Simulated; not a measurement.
**What strain does to BiPbO2I (I4mm)**

BiPbO2I (I4mm) from a database of computed structures, relaxed with r2SCAN+rVV10 in a plane-wave code. It is tetragonal, I4mm (No. 107); conventional cell a = 4.017 Å, c = 13.682 Å, 22.08 Å³ an atom. Bi is surrounded by 4 O at 2.27 Å and 4 I at 3.57 Å; Pb is surrounded by 4 O at 2.40 Å and 4 I at 3.66 Å; I is surrounded by 4 Bi at 3.57 Å and 4 Pb at 3.66 Å; O is surrounded by 2 Bi at 2.27 Å and 2 Pb at 2.40 Å.

The axes x, y and z are those of this cell:
```xyz
5
Lattice="-2.0084 2.0084 6.8412 2.0084 -2.0084 6.8412 2.0084 2.0084 -6.8412" Properties=species:S:1:pos:R:3 pbc="T T T"
Bi    0.0000    0.0000    4.5770
Pb    0.0000    0.0000    9.0330
I     0.0000    0.0000   13.5733
O     0.0000    2.0084    3.5113
O     2.0084    0.0000    3.5113
```

Unstrained: With PBE the valence top lies at k = (0.328, -0.328, 0.479) and the conduction bottom at Γ, 1.782 eV higher; the smallest vertical gap, at k = (1/2, 1/2, -0.454), is 2.248 eV. With r2SCAN the valence top lies at k = (0.328, -0.328, 0.479) and the conduction bottom at Γ, 2.152 eV higher; the smallest vertical gap, at Γ, is 2.615 eV. Meshes: PBE 10×10×10, r2SCAN 10×10×10. Strains are changes of length per length, and xy shears are angles. After each strain the atoms were relaxed again with r2SCAN+rVV10 in this cell and within any symmetry left, so distortions that break it or need a larger cell weren't tested; points keep the names that they have in the unstrained zone. Calculated for a static, non-magnetic cell.

Changes of the least gap in eV (an overlap counts as a negative gap):

| strain | volume change (%) | space group | PBE | r2SCAN |
| --- | --- | --- | --- | --- |
| uniaxial -0.42 % along z | -0.4 | I4mm | -0.015 | -0.015 |
| epitaxial -2.56 % in the xy plane, free normal strain +3.13 % | -2.1 | I4mm | +0.049 | +0.053 |
| xy shear, engineering strain (angle) -5.24 % | -0.1 | Fmm2 | -0.115 | -0.123 |

Uniaxial -0.42 % along z, other directions held. r2SCAN: the gap goes from 2.152 to 2.137 eV (-0.015 eV). Stress change with PBE, compression positive: xx +0.14, yy +0.14, zz +0.23 GPa.

Epitaxial -2.56 % in the xy plane, free normal strain +3.13 %. r2SCAN: the gap goes from 2.152 to 2.205 eV (+0.053 eV); the edges go from (0.328, -0.328, 0.479) → Γ to (1/3, -1/3, 1/2) → X. Stress change with PBE, compression positive: xx +3.48, yy +3.48, zz +0.18 GPa.

Xy shear, engineering strain (angle) -5.24 %. r2SCAN: the gap goes from 2.152 to 2.028 eV (-0.123 eV); the edges go from (0.328, -0.328, 0.479) → Γ to (0.479, -0.482, 0.305) → Γ. Stress change with PBE, compression positive: xx +0.14, yy +0.14, zz +0.13, xy +2.49 GPa.

Spin-orbit coupling is left out; in compounds of Pb, Bi, Tl or Hg it can lower a gap by up to about 1 eV, split its edges or invert the bands.

Where an edge lies off the special points, it is a point of the mesh or the k point where a search put PBE's edge or least direct gap, reused for the other functionals, whose own edges may lie a little apart.

Coordinates of k points refer to the reciprocal vectors of the primitive cell of the runs.

Wall-clock times with 5 atoms in the input: PBE single point (4 runs), 14 to 21 s each; r2SCAN single point (4 runs), 29 to 44 s each. They ran on 4 threads of Arm Neoverse V1. Launch command: `dft run input.yaml --threads 4 --pin off --max-ram 4608MiB --backend cpu --events-out ev --progress --plain --runs-dir out`. This isn't a like-for-like benchmark. The hosts were shared with other jobs. The program was a development build.
